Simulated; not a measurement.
## CoH: checking dH/dP = V

Theory: DFT PBE, scalar-relativistic, plane waves, PAW. (420 eV cutoff, 20×20×20 k-mesh, Gaussian smearing of 0.10 eV, collinear spin)

Reference structure (relaxed):

```
Co H
1.0
     0.00000    1.85085    1.85085
     1.85085    0.00000    1.85085
     1.85085    1.85085    0.00000
Co H
1 1
Direct
  0.00000 0.00000 0.00000
  0.50000 0.50000 0.50000
```

Cell and atoms were relaxed at each target pressure within the start's symmetry (Fm-3m), at zero temperature; other phases can be more stable under pressure. H = E + PV with P the target; E is the free energy at the smearing used, whose derivative the pressure is, per atom and counted from zero pressure.

| P (GPa) | V (Å³/atom) | E − E0 (meV) | H − H0 (meV) |
| --- | --- | --- | --- |
| 0 | 6.340 | 0.0 | 0.0 |
| 1 | 6.312 | 0.1 | 39.5 |
| 4 | 6.226 | 1.4 | 156.9 |
| 12 | 6.028 | 11.2 | 462.7 |
| 25 | 5.760 | 41.8 | 940.6 |
| 50 | 5.379 | 129.0 | 1807.8 |
| 90 | 4.962 | 308.1 | 3095.4 |

Problem. Thermodynamics gives dH/dP = V along a relaxed path. Integrate V over P by the trapezoid rule and compare with the computed enthalpies.

Solution. With 1 eV/Å³ = 160.22 GPa, each step adds the mean volume times ΔP / 160.22:
```tsv
P (GPa)	∫V dP (meV)	H − H0 (meV)	difference (meV)
1	39.5	39.5	0.0
4	156.9	156.9	0.0
12	462.8	462.7	0.1
25	941.1	940.6	0.5
50	1810.1	1807.8	2.3
90	3101.0	3095.4	5.6
```

V(P) curves upward, so the trapezoid rule runs high; integrating a smooth curve through the same points puts that excess at about 5.7 meV at 90 GPa, against the 5.6 meV found.

Problem. At 90 GPa, how much of the enthalpy change is stored energy and how much is the PV term?

Solution. E rises by 308 meV/atom and PV is 90 × 4.962 / 160.22 = 2787 meV/atom, so PV makes 90 % of ΔH. So between rival structures at high pressure a small difference in volume can outweigh the difference in energy: 1 % of this volume is worth 27.9 meV/atom at this pressure.

Problem. What bulk modulus do the lowest pressures give?

Solution. From the pressures that the runs reached, -1.00 GPa (6.372 Å³) and 1.01 GPa (6.312 Å³), B = −ΔP/Δln V = 2.01 / 0.0095 = 210 GPa, a mean over that range.

Time and hardware: 8 of the runs behind this (inputs of 2 atoms) needed 20 to 38 s of wall time each (median 34 s), on one thread (processor not recorded). For example: PBE cell relaxation, 38 s. The program was a development build.
